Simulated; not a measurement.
Crystal: BiF3.

```xyz
4
Lattice="0.0000 2.8825 2.8825 2.8825 0.0000 2.8825 2.8825 2.8825 0.0000" Properties=species:S:1:pos:R:3 pbc="T T T"
Bi    0.0000    0.0000    0.0000
F     4.3237    4.3237    4.3237
F     2.8825    2.8825    2.8825
F     1.4412    1.4412    1.4412
```

The cell comes from a database or a generator and needn't be the stable form of this composition.

```yaml
Program: an electronic-structure code
Task: single point
Functional: PBE
Potentials_or_basis: built-in PAW
Cutoff: "420 eV (not typed: the program's choice for these potentials)"
k_mesh: 8 × 8 × 8
Occupations: fermi-dirac, width 0.05 eV
Spin: no spin polarisation
```

On this cell: pressure 1.4 GPa; largest force zero by symmetry; band gap on the k mesh 4.10 eV, indirect (least direct gap 4.25 eV).

The same run follows on a disturbed copy (atoms moved at random, drawn with an rms of 0.05 Å):

```xyz
4
Lattice="0.0000 2.8825 2.8825 2.8825 0.0000 2.8825 2.8825 2.8825 0.0000" Properties=species:S:1:pos:R:3 pbc="T T T"
Bi    0.0181   -0.0104   -0.0188
F     4.2999    4.3173    4.3325
F     2.8976    2.9274    2.8468
F     1.4177    1.3859    1.4525
```

Task: What changes?

Result: The energy moves by +7.5 meV/atom; pressure 1.8 GPa; largest force 0.497 eV/Å; band gap on the k mesh 4.08 eV, indirect (least direct gap 4.23 eV).

Forces in eV/Å, atoms in the order of the input:
```
Bi  -0.007 -0.174  0.058
F    0.116  0.055 -0.127
F   -0.273 -0.313  0.253
F    0.165  0.432 -0.184
```

Stress tensor (GPa, compression positive):
```
 1.83  0.16 -0.66
 0.16  1.64 -0.16
-0.66 -0.16  1.80
```

Caveats: spin-orbit coupling is left out, which as a rule narrows the gap of such compounds by several tenths of an eV.

A k mesh can miss the band edges.

Run times: of two timed runs behind this (PBE single point; inputs of 4 atoms), the shorter needed 1.6 s of wall time and the longer 12 s, on 2 threads of Arm Neoverse V1. Launch command: `dft run input.yaml --threads 2 --pin off --max-ram 5120MiB --backend cpu --events-out ev --progress --plain --runs-dir out`. The hosts were shared with other jobs. The program was a development build.
